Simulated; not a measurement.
**Gd2CCl (R-3m): exact exchange against the cheap answer**

One table from this session's results is given with a row withheld; the runs are named, their logs left out.

Program: an electronic-structure code. Level of theory: DFT at several levels, plane waves, PAW. These are calculated values, not measurements.

2 further runs of the same task are left out: 2 set aside as unsound or not needed.

## The system as given

It takes space group R-3m (No. 166, trigonal). Conventional cell: a = 3.693 Å, b = 3.693 Å, c = 20.616 Å, α = 90.00°, β = 90.00°, γ = 120.00°. Around C (site symmetry -3m) lie 6 Gd at 2.50 Å. Around Cl (site symmetry -3m) lie 6 Gd at 3.02 Å. Around Gd (site symmetry 3m) lie 3 C at 2.50 Å and 3 Cl at 3.02 Å.

Structure file:

```
C Cl Gd
1.0
     1.84662    1.06615    6.87194
    -1.84662    1.06615    6.87194
     0.00000   -2.13229    6.87194
C Cl Gd
1 1 2
Direct
  0.50000 0.50000 0.50000
  0.00000 0.00000 0.00000
  0.77014 0.77014 0.77014
  0.22986 0.22986 0.22986
```

At PBE+U (U_eff = 6 eV on Gd 4f), an earlier run found 1.02 GPa for this cell of 20.294 Å³/atom (8×8×8 mesh), a metal on this mesh, moments in the atoms' spheres C -0.16; Gd 7.00 μB.

All runs below keep this geometry.

Levels to run, all on a 6×6×6 mesh: PBE with U = 6 eV on Gd 4f; PBE; HSE06 form (fraction 0.4); HSE06 form (fraction 0.15, screening 0.1 Å⁻¹); HSE06 form (fraction 0.5); PBE0. Hardware: 4 threads of Intel Xeon 6975P-C (Granite Rapids), shared host.

The first run:

Input file input.yaml:

```yaml
crystal:
  lattice:
    - [1.8466214968, 1.0661474183, 6.8719360681]
    - [-1.8466214968, 1.0661474183, 6.8719360681]
    - [0.0, -2.1322948365, 6.8719360681]
  atoms:
    - { symbol: C, position: [0.5, 0.5, 0.5] }
    - { symbol: Cl, position: [0.0, 0.0, 0.0] }
    - { symbol: Gd, position: [0.7701423941, 0.7701423941, 0.7701423941], spin: 7.7 }
    - { symbol: Gd, position: [0.2298576059, 0.2298576059, 0.2298576059], spin: 7.7 }
basis:
  ecutwfc: 420
  ecutrho_ratio: 4
kpoints:
  mp_grid: { grid: [6, 6, 6] }
hamiltonian:
  xc: pbe
  hubbard: { sites: [{ species: Gd, l: f, u_eff: 6.0 }] }
scf:
  occupations: { method: gaussian, width: 0.05 }
  lower_state_search: "off"
output:
  forces: true
  stress: true
  eigenvalues: true
  populations: true
  hubbard: { sites: [{ species: Gd, l: f }] }
  write_density: true
  write_potential: true
  elf: true
  volumetric_format: npy
magnetization:
  spin_polarized: true
checkpoint:
  read: start.run
  write: ck
  compress: false
  write_wavefunctions: false
  write_every: 100000
```

It reads its starting density from start.run, saved by an earlier run on this cell.

On the command line:

```sh
$ dft run input.yaml --threads 4 --pin off --max-ram 6144MiB --backend cpu --events-out ev --progress --plain --runs-dir out
```

Steps of the session up to this table: PBE with U = 6 eV on Gd 4f; PBE; HSE06 form (fraction 0.4); HSE06 form (fraction 0.15, screening 0.1 Å⁻¹); HSE06 form (fraction 0.5); PBE0.

One of the session's tables, all rows but one given; the rest of the session is left out.

It belongs to the step «The sweep». 

```
                                        level  largest spin moment (μB)
                   PBE with U = 6 eV on Gd 4f                      7.01
                                          PBE                      6.91
                    HSE06 form (fraction 0.4)                      7.07
HSE06 form (fraction 0.15, screening 0.1 Å⁻¹)                      7.03
                    HSE06 form (fraction 0.5)                         ?
                                         PBE0                      7.05
```

Q: Estimate the row for HSE06 form (fraction 0.5) from the others.

**Answer.** largest spin moment (μB): 7.09. In the column «largest spin moment (μB)» it is the highest.

Caveats from the session: «metal» means no gap on the mesh; bands that overlap can still move apart without opening one. Gaps are over this coarse mesh alone, and total energies of different levels can't be compared. The program warned that the SCF threshold is loose for the stress of this hybrid run. For a metal under a hybrid functional this mesh is coarse. Warnings in the runs' records: filled band counts differ across k points, stress scf threshold loose, stability check not made, stress exchange threshold loose.

Cost: 7 timed runs behind this (inputs of 4 atoms) needed 2.6 s to 2.8 min of wall time each (median 98 s), on 4 threads of Intel Xeon 6975P-C (Granite Rapids). Among them: PBE+U single point, 2.6 s; PBE single point, 4.2 s; PBE+U fixed-volume relaxation, 16 s; PBE0 single point, 2.8 min. Each time covers all that its run computed. The machines were shared, so the times are rough. The program was a development build.
